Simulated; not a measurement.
# MgO: changes ranked by their effect on the pressure

```xyz
2
Lattice="0.0000 2.1351 2.1351 2.1351 0.0000 2.1351 2.1351 2.1351 0.0000" Properties=species:S:1:pos:R:3 pbc="T T T"
Mg    0.0000    0.0000    0.0000
O     2.1351    2.1351    2.1351
```

Atoms are numbered in the order listed.

The conventional cell has a = 4.270 Å, b = 4.270 Å, c = 4.270 Å, α = 90.00°, β = 90.00°, γ = 90.00°. Mg (atom 1) has 6 O at 2.14 Å as nearest neighbours. O (atom 2) is surrounded by 6 Mg at 2.14 Å.

Structure: COD 9006462, as refined from experiment and not relaxed. It was measured hot, at 1305 K.

The calculation used an electronic-structure code, DFT, PBE, all-electron LAPW, scalar-relativistic.

Sampling and basis: a Γ-centred 10×10×10 k mesh, Fermi–Dirac smearing of 0.01 eV, basis error target 0.5 meV/atom, no spin polarisation.

In this reference run the pressure is -1.6 GPa (positive in compression). Each change below is made alone, on the same k mesh, with fractional coordinates held unless an atom is moved; x, y and z are the Cartesian axes.

**Question.** Order the changes by the shift of the pressure, most negative first.
A. functional r2scan
B. volume scaled by 0.975
C. functional pbesol
D. volume scaled by 1.025
E. functional lda
F. no relativity

**Answer.** E (-9.8 GPa), A (-5.5 GPa), C (-4.1 GPa), D (-3.3 GPa), F (+0.1 GPa), B (+3.8 GPa).

Cost: 6 timed runs behind this (inputs of 2 atoms) took 4.9 to 9.1 s of wall time each (median 5.3 s), on one thread (processor not recorded). The program was a development build.
